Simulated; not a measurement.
**Band structure of Cu$_{2}$S**

```xyz
3
Lattice="0.0000 2.7765 2.7765 2.7765 0.0000 2.7765 2.7765 2.7765 0.0000" Properties=species:S:1:pos:R:3 pbc="T T T"
Cu    4.1647    4.1647    4.1647
Cu    1.3882    1.3882    1.3882
S     0.0000    0.0000    0.0000
```

Atom numbers follow the list: Cu1, Cu2, S3.

The cell is the one relaxed in the Materials Project (mp-12087), not relaxed further here; entries there can be hypothetical.

All numbers below come from DFT, PBE, all-electron LAPW, scalar-relativistic.

Settings: a Γ-centred 11×11×11 k mesh, Fermi–Dirac smearing of 0.05 eV, basis error target 1 meV/atom, no spin polarisation.

Points in fractions of the reciprocal vectors of this cell: Γ (0, 0, 0), X (0.5, 0, 0.5), U (0.625, 0.25, 0.625), K (0.375, 0.375, 0.75), L (0.5, 0.5, 0.5), W (0.5, 0.25, 0.75). The path joins them by straight lines in the order Γ–X–U–K–Γ–L–W–X; legs that retrace an earlier one aren't tabulated. Energies are in eV from the Fermi level.

Metal or insulator at this level of theory?

No gap opens: metallic or semimetallic.

Tabulate bands 22 to 29, counted from the lowest band of the run, along the path.


```tsv
k (1/Å)	point	band 22	band 23	band 24	band 25	band 26	band 27	band 28	band 29
0.00	Γ	-1.89	-1.89	-0.97	-0.04	-0.04	-0.04	3.25	3.25
0.16		-1.99	-1.89	-1.04	-0.19	-0.19	0.20	3.09	3.48
0.32		-2.22	-1.89	-1.19	-0.56	-0.56	0.77	2.75	4.07
0.48		-2.30	-1.90	-1.38	-1.01	-1.01	1.40	2.41	4.91
0.65		-2.29	-1.91	-1.56	-1.46	-1.46	1.78	2.16	5.92
0.81		-2.28	-1.91	-1.86	-1.86	-1.68	1.81	1.99	6.31
0.97		-2.27	-2.17	-2.17	-1.91	-1.72	1.70	1.90	6.92
1.13	X	-2.30	-2.30	-2.26	-1.91	-1.72	1.65	1.87	7.22
1.19		-2.31	-2.31	-2.27	-1.90	-1.72	1.68	1.90	7.18
1.25		-2.34	-2.34	-2.27	-1.87	-1.72	1.73	2.04	7.06
1.30		-2.39	-2.38	-2.29	-1.82	-1.72	1.76	2.31	6.87
1.36		-2.43	-2.43	-2.31	-1.76	-1.71	1.79	2.67	6.64
1.42		-2.49	-2.47	-2.34	-1.70	-1.69	1.82	3.10	6.39
1.47		-2.56	-2.49	-2.38	-1.70	-1.62	1.86	3.56	6.11
1.53	U	-2.63	-2.50	-2.41	-1.68	-1.54	1.89	4.03	5.84
1.63		-2.66	-2.50	-2.44	-1.68	-1.52	2.07	4.26	5.54
1.73		-2.65	-2.49	-2.46	-1.66	-1.55	2.51	4.40	5.01
1.83		-2.64	-2.49	-2.48	-1.65	-1.58	3.13	3.97	4.86
1.93		-2.64	-2.49	-2.48	-1.65	-1.58	3.13	3.97	4.86
2.03		-2.65	-2.49	-2.46	-1.66	-1.55	2.51	4.40	5.01
2.13		-2.66	-2.50	-2.44	-1.68	-1.52	2.07	4.26	5.54
2.22	K	-2.63	-2.50	-2.41	-1.68	-1.54	1.89	4.03	5.84
2.40		-2.65	-2.53	-2.40	-1.63	-1.26	2.03	4.81	5.03
2.57		-2.59	-2.57	-2.16	-1.55	-0.96	2.10	4.32	4.39
2.74		-2.49	-2.49	-1.88	-1.41	-0.66	1.84	3.74	4.10
2.91		-2.37	-2.25	-1.59	-1.14	-0.40	1.24	3.32	4.12
3.08		-2.17	-2.03	-1.30	-0.68	-0.20	0.59	3.11	3.94
3.25		-1.97	-1.92	-1.06	-0.22	-0.08	0.12	3.16	3.44
3.42	Γ	-1.89	-1.89	-0.97	-0.04	-0.04	-0.04	3.25	3.25
3.56		-1.93	-1.93	-1.03	-0.10	-0.10	0.03	3.20	3.39
3.70		-2.03	-2.03	-1.25	-0.22	-0.22	0.20	3.20	3.74
3.84		-2.19	-2.19	-1.60	-0.35	-0.35	0.37	3.50	4.14
3.98		-2.36	-2.36	-1.99	-0.45	-0.45	0.46	4.14	4.41
4.12		-2.54	-2.54	-2.33	-0.53	-0.53	0.50	4.50	4.50
4.26		-2.71	-2.71	-2.57	-0.57	-0.57	0.51	4.49	4.49
4.40	L	-2.80	-2.80	-2.66	-0.58	-0.58	0.51	4.48	4.48
4.52		-2.79	-2.75	-2.61	-0.76	-0.64	0.78	4.31	4.61
4.63		-2.76	-2.67	-2.54	-1.07	-0.81	1.31	4.00	4.98
4.75		-2.70	-2.60	-2.49	-1.33	-1.06	1.92	3.76	5.56
4.86		-2.68	-2.53	-2.47	-1.51	-1.33	2.54	3.67	5.36
4.98		-2.65	-2.49	-2.48	-1.63	-1.55	3.18	3.72	4.97
5.09		-2.63	-2.51	-2.46	-1.69	-1.67	3.84	3.86	4.60
5.20	W	-2.62	-2.53	-2.45	-1.71	-1.71	3.99	4.39	4.39
5.29		-2.63	-2.52	-2.43	-1.71	-1.70	3.63	3.83	4.96
5.37		-2.67	-2.49	-2.40	-1.73	-1.70	3.10	3.30	5.52
5.45		-2.59	-2.45	-2.35	-1.76	-1.71	2.62	2.83	6.05
5.53		-2.50	-2.39	-2.32	-1.80	-1.71	2.21	2.43	6.51
5.61		-2.40	-2.34	-2.29	-1.84	-1.72	1.91	2.12	6.89
5.69		-2.33	-2.31	-2.27	-1.89	-1.72	1.72	1.93	7.14
5.77	X	-2.30	-2.30	-2.26	-1.91	-1.72	1.65	1.87	7.22
```

The run behind this (3 atoms in its input) took 31 s of wall time on one thread of Arm Neoverse V2. The command was `dft run input.yaml --threads 1 --pin off --max-ram 4096MiB --backend cpu --events-out ev --progress --plain --runs-dir out`. The host was shared, and the program was a development build.
